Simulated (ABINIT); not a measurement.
The system is PbO (Litharge).

```xyz
4
Lattice="3.9900 0.0000 0.0000 0.0000 3.9900 0.0000 0.0000 0.0000 5.0100" Properties=species:S:1:pos:R:3 pbc="T T T"
Pb    1.9950    0.0000    3.8076
Pb    0.0000    1.9950    1.2024
O     1.9950    1.9950    0.0000
O     0.0000    0.0000    0.0000
```

- Program: ABINIT 10.8.3 (patched build)
- Task: relaxation of cell and atoms
- Functional: PBE
- Dispersion: D3
- Potentials or basis: unnamed-code PAW PBE default generated set, frozen core
- Cutoff: 435 eV
- k mesh: 4 × 4 × 3
- Occupations: fermi-dirac, width 0.05 eV
- Spin: no spin polarisation

At the start: pressure 1.7 GPa; volume 19.94 Å³/atom.

Task: Where does the relaxation end?

Result: Over 14 steps the energy falls by 4.6 meV/atom and the volume is 20.97 Å³/atom (+5.2 %); space group P4/nmm (No. 129, to 0.05 Å).

Step by step:
| step | energy change (eV) | largest force (eV/Å) | pressure (GPa) | volume (Å³) |
| --- | --- | --- | --- | --- |
| 1 | 0.0000 | 0.0012 | 1.68 | 79.76 |
| 2 | -0.0020 | 0.0276 | 1.49 | 79.94 |
| 3 | -0.0121 | 0.2125 | -0.05 | 81.67 |
| 4 | -0.0138 | 0.2005 | -0.20 | 82.04 |
| 5 | -0.0167 | 0.0884 | -0.25 | 82.81 |
| 6 | -0.0174 | 0.0253 | -0.06 | 82.83 |
| 7 | -0.0174 | 0.0027 | 0.05 | 82.77 |
| 8 | -0.0174 | 0.0021 | 0.08 | 82.75 |
| 9 | -0.0177 | 0.0162 | 0.17 | 82.72 |
| 10 | -0.0177 | 0.0299 | 0.26 | 82.77 |
| 11 | -0.0180 | 0.0404 | 0.31 | 83.03 |
| 12 | -0.0184 | 0.0319 | 0.23 | 83.46 |
| 13 | -0.0184 | 0.0117 | 0.08 | 83.78 |
| 14 | -0.0185 | 0.0011 | 0.01 | 83.88 |

Final structure:
```
Pb O
1.0
     4.04545    0.00000    0.00000
     0.00000    4.04545    0.00000
     0.00000    0.00000    5.12534
Pb O
2 2
Direct
  0.50000 0.00000 0.76860
  0.00000 0.50000 0.23140
  0.50000 0.50000 0.00000
  0.00000 0.00000 0.00000
```

Caveat: the log and the count of SCF iterations are those of the last ABINIT call alone; the atomic spheres overlap.

Cost: the PBE+D3 cell relaxation behind this (4 atoms in its input) took 7.3 min on one thread of AMD EPYC 9R45 (Zen 5). The host was shared with other jobs, which can slow a run.
